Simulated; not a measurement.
# A point defect in AlP

Computed with DFT PBE, scalar-relativistic, plane waves, PAW. (420 eV cutoff, 2×2×2 k-mesh, shifted by half a step, Gaussian smearing of 0.01 eV, collinear spin in charge 0 alone)

Host crystal, relaxed:

```xyz
4
Lattice="3.8876 0.0000 0.0000 -1.9438 3.3668 0.0000 0.0000 0.0000 6.3808" Properties=species:S:1:pos:R:3 pbc="T T T"
Al    0.0000    2.2445    0.0003
Al    1.9438    1.1223    3.1907
P     0.0000    2.2445    2.3925
P     1.9438    1.1223    5.5829
```

Supercell of 48 atoms, rows in host cell vectors: -2 0 -1; 2 2 -1; 0 -2 -1. Atoms relax at the host's cell, keeping the symmetry that the supercell leaves at the site. The cell is small, so energies carry finite-size errors of tenths of an eV. The host's Kohn–Sham gap is 1.96 eV. Atoms are taken from and returned to the elements' standard states. Charged cells are corrected for image charges with the computed static dielectric tensor (mean 10.5) and aligned with the host's potential at far atoms (alignment terms reach 0.13 eV). No band-filling term is added, and the Fermi level counts from the host's valence band top.

Starting moments were lost in some runs.

The defect is a foreign atom on an Al site at (0.333, 0.667, 0.000) of the host cell.

```tsv
charge	E_f at the valence band top (eV)	over the neutral state (eV)	moment (μB)	largest move (Å)	atoms near the site
+1	1.56	0.24	0.00	0.14	1 P at 2.48 Å, 3 P at 2.51 Å
0	1.32	0.00	0.00	0.13	1 P at 2.49 Å, 3 P at 2.50 Å
-1	1.39	0.07	0.00	0.11	3 P at 2.49 Å, 1 P at 2.50 Å
```

Among the charges computed the stable one is 0 at the valence band top, changing to -1 at 0.07 eV. In charge +1 the extra carrier would gain by moving to a band edge of the host, so it isn't bound in the gap. In charge +1, 0 the cell has partly filled bands: a level of the defect may be part filled, the carrier may sit in the host's bands, or levels may cross between the k points, so transitions that involve it are doubtful.

Task: Which element is it? Judge by the nearest distance in charge 0 and covalent radii.
A. Co
B. Hf
C. B
D. Mg
E. Nb

Result: D. The nearest neighbour is P at 2.49 Å, and the summed covalent radii with P are 1.91 Å for B, 2.33 Å for Co, 2.82 Å for Hf, 2.48 Å for Mg, 2.71 Å for Nb, so Mg fits best. Bonds can miss such sums by a tenth of an ångström or more.

Cost: 7 of the runs behind this needed 1.9 s to 3.6 min of wall time each (median 5.6 s), on 1 to 4 threads of Arm Neoverse V1 or Intel Xeon 6975P-C (Granite Rapids), where recorded. Among them: PBE single point, 4.6 s on 4 threads; PBE relaxation (3 runs), 48 s to 3.6 min each on 4 threads. Launch command of the longest: `dft run input.yaml --threads 4 --pin off --max-ram 6144MiB --backend cpu --events-out ev --progress --plain --runs-dir out`. Each time covers all that its run computed. Some machines were shared with other jobs. The program was a development build.
